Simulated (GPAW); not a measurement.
# NiO (Fm-3m) in GPAW: further runs

One crystal, NiO, is run at these levels: PBEsol; tasks: relaxation of cell and atoms.

Program: GPAW 26.7.0. These are calculated values, not measurements. Logs are shortened: lines on timing, memory, paths and dates and some standing lists are left out, and cuts for length are marked. The log counts tension as positive stress, the text compression.

**1. The structure**

It takes space group Fm-3m (No. 225, cubic). The conventional cell has a = 4.172 Å, b = 4.172 Å, c = 4.172 Å, α = 90.00°, β = 90.00°, γ = 90.00°. Ni (site symmetry m-3m) is surrounded by 6 O at 2.09 Å. O (site symmetry m-3m) is surrounded by 6 Ni at 2.09 Å.

**2. Relaxation of cell and atoms, PBEsol, collinear spin, ferromagnetic start, target pressure 20 GPa, at which the enthalpy is minimised**

run.py reads:

```python
from ase import Atoms
from ase.filters import FrechetCellFilter
from ase.io import write
from ase.optimize import BFGS
from ase.units import GPa
from gpaw import GPAW, PW, setup_paths

setup_paths.insert(0, '.')

atoms = Atoms(['Ni', 'O'],
              cell=[[0.0, 2.0859016414, 2.0859016414],
                    [2.0859016414, 0.0, 2.0859016414],
                    [2.0859016414, 2.0859016414, 0.0]],
              scaled_positions=[[0.0, 0.0, 0.0],
                                [0.5, 0.5, 0.5]],
              pbc=True)
atoms.set_initial_magnetic_moments([1.0, 0.0])

calc = GPAW(mode=PW(800),
            xc='PBEsol',
            kpts={'size': (9, 9, 9), 'gamma': True},
            occupations={'name': 'fermi-dirac', 'width': 0.05},
            nbands=22,
            convergence={'density': 1e-05, 'forces': 0.0001},
            maxiter=150,
            txt='gpaw.txt')
atoms.calc = calc
opt = BFGS(FrechetCellFilter(atoms, scalar_pressure=20 * GPa), trajectory='relax.traj', logfile='-')
done = opt.run(fmax=0.02, steps=60)
calc.write('gs.gpw')
write('result.traj', atoms)
print('Converged:', done)
print('Cell:', atoms.cell.cellpar().round(4))
print('Volume:', round(atoms.get_volume(), 4))
print(atoms.get_scaled_positions().round(5))
```

Potentials or basis: PAW data sets generated in the run's folder for this functional, pw.

Launch:

```sh
$ gpaw-setup -f PBEsol Ni O
$ OMP_NUM_THREADS=1 python run.py
```

gpaw.txt:

```text
__  _  _
 | _ |_)|_||  |
 |__||  | ||/\| - 26.7.0

Input parameters:
  mode=PW(ecut=800.0),
  convergence={'density': 1e-05, 'forces': 0.0001},
  kpts=MonkhorstPack(size=(9, 9, 9), gamma=True),
  maxiter=150,
  nbands=22,
  occupations=Occupations(name='fermi-dirac', width=0.05),
  xc=XC(name='PBEsol')

Diagonalizing LCAO Hamiltonian
Converting LCAO to pw mode

              O

       Ni

Atoms  # Å, Bohr magnetons
|   | symbol |        x |        y |        z |    initial magnetic moments |
|---|--------|----------|----------|----------|-----------------------------|
| 0 |     Ni | 0.000000 | 0.000000 | 0.000000 | ( 0.0000,  0.0000,  1.0000) |
| 1 |      O | 2.085902 | 2.085902 | 2.085902 | ( 0.0000,  0.0000,  0.0000) |

Unit cell  # Å
| periodic |        x |        y |        z |  lengths |    angles |
|----------|----------|----------|----------|----------|-----------|
|      yes | 0.000000 | 2.085902 | 2.085902 | 2.949910 | 60.000000 |
|      yes | 2.085902 | 0.000000 | 2.085902 | 2.949910 | 60.000000 |
|      yes | 2.085902 | 2.085902 | 0.000000 | 2.949910 | 60.000000 |

Number of symmetries: 48
Symmetry operations  # r_c * U_cc + t_c -> r_c
|    | kind |            matrix            |
|----|------|------------------------------|
|  0 |  σ   |  1, 0, 0,  1, 0,-1,  1,-1, 0 |
|  1 |  C2  |  1, 0, 0,  1,-1, 0,  1, 0,-1 |
|  2 |  E   |  1, 0, 0,  0, 1, 0,  0, 0, 1 |
|  3 |  σ   |  1, 0, 0,  0, 0, 1,  0, 1, 0 |
|  4 |  C4  |  1, 0,-1,  1, 0, 0,  1,-1, 0 |
|  5 |  S6  |  1, 0,-1,  1,-1, 0,  1, 0, 0 |
|  6 |  σ   |  1, 0,-1,  0, 1,-1,  0, 0,-1 |
|  7 |  C3  |  1, 0,-1,  0, 0,-1,  0, 1,-1 |
|  8 |  S6  |  1,-1, 0,  1, 0, 0,  1, 0,-1 |
[... 244 lines left out ...]
No gap
No difference between direct/indirect transitions

Stress tensor  # eV/Ang^3
|        x |         y |         z |
|----------|-----------|-----------|
| 0.028053 |  0.000000 |  0.000000 |
| 0.000000 |  0.028053 | -0.000000 |
| 0.000000 | -0.000000 |  0.028053 |

Forces  # eV/Ang
|       x |        y |        z |
|---------|----------|----------|
| 0.00000 | -0.00000 |  0.00000 |  # Ni   0
| 0.00000 | -0.00000 | -0.00000 |  # O    1

Interpolating wave functions to new cell

              O

       Ni

Atoms  # Å, Bohr magnetons
|   | symbol |        x |         y |        z |    initial magnetic moments |
|---|--------|----------|-----------|----------|-----------------------------|
[... 486 lines left out ...]
|---------|-|-------------|-------|-------|------|---------|
|iter:   1| |  -14.458039 | -0.76 |       |      |  +1.0683|
|iter:   2| |  -14.369302 | -2.89 | -1.38 |      |  +1.0607|
|iter:   3| |  -14.137463 | -2.59 | -1.43 |      |  +1.0143|
|iter:   4| |  -14.132453 | -3.82 | -2.00 |      |  +0.9891|
|iter:   5| |  -14.131637c| -4.75 | -2.37 |      |  +0.9852|
|iter:   6| |  -14.133172c| -4.72 | -2.49 |      |  +0.9575|
|iter:   7| |  -14.133299c| -6.17 | -2.89 |      |  +0.9440|
|iter:   8| |  -14.133332c| -5.81 | -3.02 |      |  +0.9201|
|iter:   9| |  -14.133302c| -6.65 | -3.51 |      |  +0.9086|
|iter:  10| |  -14.133292c| -7.31 | -3.90 |      |  +0.9065|
|iter:  11| |  -14.133294c| -8.15c| -4.58 |      |  +0.9069|
|iter:  12| |  -14.133294c| -7.84c| -5.00 |      |  +0.9069|
|iter:  13| |  -14.133294c| -9.08c| -5.68c|      |  +0.9069|
|iter:  14| |  -14.133294c|-10.18c| -6.28c|-23.91c|  +0.9069|

Converged in 14 steps
Energy contributions relative to reference atoms: (reference = -43366.555767)

Energy contributions:
  Kinetic:          30.470543
  Coulomb:         -25.265885
  Zero:              0.218905
  External:          0.000000
  Xc:              -19.550722
  Entropy:          -0.012269
  Spinorbit:         0.000000
  ----------------------------
  Free energy:     -14.139429
  Extrapolated:    -14.133294
[... 39 lines left out ...]
Stress tensor  # eV/Ang^3
|         x |         y |         z |
|-----------|-----------|-----------|
| -0.155255 |  0.000000 |  0.000000 |
|  0.000000 | -0.155255 | -0.000000 |
|  0.000000 | -0.000000 | -0.155255 |

Forces  # eV/Ang
|       x |        y |       z |
|---------|----------|---------|
| 0.00000 | -0.00000 | 0.00000 |  # Ni   0
| 0.00000 |  0.00000 | 0.00000 |  # O    1

Interpolating wave functions to new cell

              O

       Ni

Atoms  # Å, Bohr magnetons
|   | symbol |        x |        y |        z |    initial magnetic moments |
|---|--------|----------|----------|----------|-----------------------------|
| 0 |     Ni | 0.000000 | 0.000000 | 0.000000 | ( 0.0000,  0.0000,  0.7734) |
| 1 |      O | 2.018865 | 2.018865 | 2.018865 | ( 0.0000,  0.0000,  0.0986) |

Unit cell  # Å
| periodic |         x |        y |        z |  lengths |    angles |
|----------|-----------|----------|----------|----------|-----------|
|      yes | -0.000000 | 2.018865 | 2.018865 | 2.855106 | 60.000000 |
|      yes |  2.018865 | 0.000000 | 2.018865 | 2.855106 | 60.000000 |
|      yes |  2.018865 | 2.018865 | 0.000000 | 2.855106 | 60.000000 |

Number of symmetries: 48
Symmetry operations  # r_c * U_cc + t_c -> r_c
|    | kind |            matrix            |
|----|------|------------------------------|
|  0 |  σ   |  1, 0, 0,  1, 0,-1,  1,-1, 0 |
|  1 |  C2  |  1, 0, 0,  1,-1, 0,  1, 0,-1 |
|  2 |  E   |  1, 0, 0,  0, 1, 0,  0, 0, 1 |
|  3 |  σ   |  1, 0, 0,  0, 0, 1,  0, 1, 0 |
|  4 |  C4  |  1, 0,-1,  1, 0, 0,  1,-1, 0 |
|  5 |  S6  |  1, 0,-1,  1,-1, 0,  1, 0, 0 |
|  6 |  σ   |  1, 0,-1,  0, 1,-1,  0, 0,-1 |
|  7 |  C3  |  1, 0,-1,  0, 0,-1,  0, 1,-1 |
|  8 |  S6  |  1,-1, 0,  1, 0, 0,  1, 0,-1 |
[... 261 lines left out ...]
Atoms  # Å, Bohr magnetons
|   | symbol |        x |        y |        z |    initial magnetic moments |
|---|--------|----------|----------|----------|-----------------------------|
| 0 |     Ni | 0.000000 | 0.000000 | 0.000000 | ( 0.0000,  0.0000,  0.7929) |
| 1 |      O | 2.017932 | 2.017932 | 2.017932 | ( 0.0000,  0.0000,  0.0998) |

Unit cell  # Å
| periodic |         x |        y |        z |  lengths |    angles |
|----------|-----------|----------|----------|----------|-----------|
|      yes | -0.000000 | 2.017932 | 2.017932 | 2.853787 | 60.000000 |
|      yes |  2.017932 | 0.000000 | 2.017932 | 2.853787 | 60.000000 |
|      yes |  2.017932 | 2.017932 | 0.000000 | 2.853787 | 60.000000 |

Number of symmetries: 48
Symmetry operations  # r_c * U_cc + t_c -> r_c
|    | kind |            matrix            |
|----|------|------------------------------|
|  0 |  σ   |  1, 0, 0,  1, 0,-1,  1,-1, 0 |
|  1 |  C2  |  1, 0, 0,  1,-1, 0,  1, 0,-1 |
|  2 |  E   |  1, 0, 0,  0, 1, 0,  0, 0, 1 |
|  3 |  σ   |  1, 0, 0,  0, 0, 1,  0, 1, 0 |
|  4 |  C4  |  1, 0,-1,  1, 0, 0,  1,-1, 0 |
|  5 |  S6  |  1, 0,-1,  1,-1, 0,  1, 0, 0 |
|  6 |  σ   |  1, 0,-1,  0, 1,-1,  0, 0,-1 |
|  7 |  C3  |  1, 0,-1,  0, 0,-1,  0, 1,-1 |
|  8 |  S6  |  1,-1, 0,  1, 0, 0,  1, 0,-1 |
[... 247 lines left out ...]
Forces  # eV/Ang
|        x |        y |        z |
|----------|----------|----------|
| -0.00000 | -0.00000 | -0.00000 |  # Ni   0
|  0.00000 |  0.00000 | -0.00000 |  # O    1

# Writing to gs.gpw (mode='')
```

Wall time 2.6 min (1 thread of Arm Neoverse V1, shared host); peak memory 0.26 GiB.

Results:

```
Free energy                                            : -14.1739 eV
Relaxed volume                                         : 8.22 Å³/atom
Relaxed cell                                           : a = 2.854 Å, b = 2.854 Å, c = 2.854 Å, α = 60.00°, β = 60.00°, γ = 60.00°
Space group after relaxing (to 0.05 Å)                 : Fm-3m (No. 225)
Energy change on relaxing (the enthalpy is what falls) : +34.2 meV/atom
Ionic steps                                            : 5
Pressure after relaxing                                : 20.0 GPa
Band gap on the k mesh                                 : none (metal or under the smearing width)
Net moment                                             : 0.93 μB per cell
Site moments                                           : Ni +0.79; O +0.10 μB
```

The path:
```csv
step,energy change (eV),largest force (eV/Å),pressure (GPa),volume (Å³)
1,0.0000,0.0000,-4.49,18.15
2,-0.0065,0.0000,1.33,17.62
3,0.1029,0.0000,24.87,16.19
4,0.0655,0.0000,19.56,16.46
5,0.0684,0.0000,19.99,16.43
```

Final structure:
```cif
data_structure
_symmetry_space_group_name_H-M 'P 1'
_symmetry_Int_Tables_number 1
_cell_length_a 2.8538
_cell_length_b 2.8538
_cell_length_c 2.8538
_cell_angle_alpha 60.000
_cell_angle_beta 60.000
_cell_angle_gamma 60.000
_cell_volume 16.43
loop_
_atom_site_label
_atom_site_type_symbol
_atom_site_fract_x
_atom_site_fract_y
_atom_site_fract_z
_atom_site_occupancy
Ni1 Ni 0.00000 0.00000 0.00000 1
O1 O 0.50000 0.50000 0.50000 1
```

Levels at points of the mesh, in eV from the Fermi level:
Spin up:
```
           k point  band 9  band 10  band 11  band 12  band 13  band 14  band 15  band 16
(0.00, 0.00, 0.00)   -2.66    -2.64    -2.64    -2.64     1.81    17.60    19.37    19.37
```
Spin down:
```
           k point  band 7  band 8  band 9  band 10  band 11  band 12  band 13  band 14  band 15  band 16
(0.00, 0.00, 0.00)   -3.57   -2.15   -2.15    -2.15    -1.40    -1.40     2.00    17.59    19.55    19.55
```

Caveat: each step starts from the last one's moments, so a moment once lost doesn't come back; the stock nickel data set gives pressures a few GPa off other programs; the real-space grid changes only in steps as the cell moves; a cell with one magnetic atom can't hold antiferromagnetic order, which such compounds often take; semilocal functionals often make such compounds metallic where correlation or magnetic order opens a gap, which also shifts bond lengths.

(Part 1 of 2 ends here.)
